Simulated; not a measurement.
Relax this structure to zero stress and force, keeping its symmetry:

```cif
data_structure
_symmetry_space_group_name_H-M 'P 1'
_symmetry_Int_Tables_number 1
_cell_length_a 4.3800
_cell_length_b 4.3800
_cell_length_c 5.5000
_cell_angle_alpha 90.000
_cell_angle_beta 90.000
_cell_angle_gamma 120.000
_cell_volume 91.38
loop_
_atom_site_label
_atom_site_type_symbol
_atom_site_fract_x
_atom_site_fract_y
_atom_site_fract_z
_atom_site_occupancy
Mn1 Mn 0.00000 0.00000 0.00000 1
Mn2 Mn 0.00000 0.00000 0.50000 1
Mn3 Mn 0.33333 0.66667 0.75000 1
Mn4 Mn 0.66667 0.33333 0.25000 1
Sn1 Sn 0.33333 0.66667 0.25000 1
Sn2 Sn 0.66667 0.33333 0.75000 1
```

Level of theory: DFT PBE, scalar-relativistic, plane waves, PAW.

Plane waves to 420 eV, a k mesh through Γ of 9×9×8 on the computed 6-atom cell and Gaussian smearing (0.10 eV); collinear spin from starting moments 3.39 3.39 3.09 3.09 0 0 μB.

What does it relax to?

The volume increases by 0.82 Å³/atom to 16.05 Å³/atom, and the energy falls by 23.9 meV/atom. The cell ends with a moment of 12.18 μB (only this magnetic start was tried). Final structure:
```cif
data_structure
_symmetry_space_group_name_H-M 'P6_3/mmc'
_symmetry_Int_Tables_number 194
_cell_length_a 4.5020
_cell_length_b 4.5020
_cell_length_c 5.4879
_cell_angle_alpha 90.000
_cell_angle_beta 90.000
_cell_angle_gamma 120.000
_cell_volume 96.33
loop_
_atom_site_label
_atom_site_type_symbol
_atom_site_symmetry_multiplicity
_atom_site_Wyckoff_symbol
_atom_site_fract_x
_atom_site_fract_y
_atom_site_fract_z
_atom_site_occupancy
Mn1 Mn 2 a 0.00000 0.00000 0.00000 1
Mn2 Mn 2 d 0.33333 0.66667 0.75000 1
Sn1 Sn 2 c 0.33333 0.66667 0.25000 1
```

The state reached may not be the lowest one. The program reads another magnetic order as possibly lower. Only parallel moments were tried here.

Cost: a run of the PBE cell relaxation behind this (6 atoms in its input) took 5.9 min on one thread of Arm Neoverse V2. The command was `dft run input.yaml --threads 1 --pin off --max-ram 2560MiB --backend cpu --events-out ev --progress --plain --runs-dir out`. The host was shared with other jobs. The program was a development build.
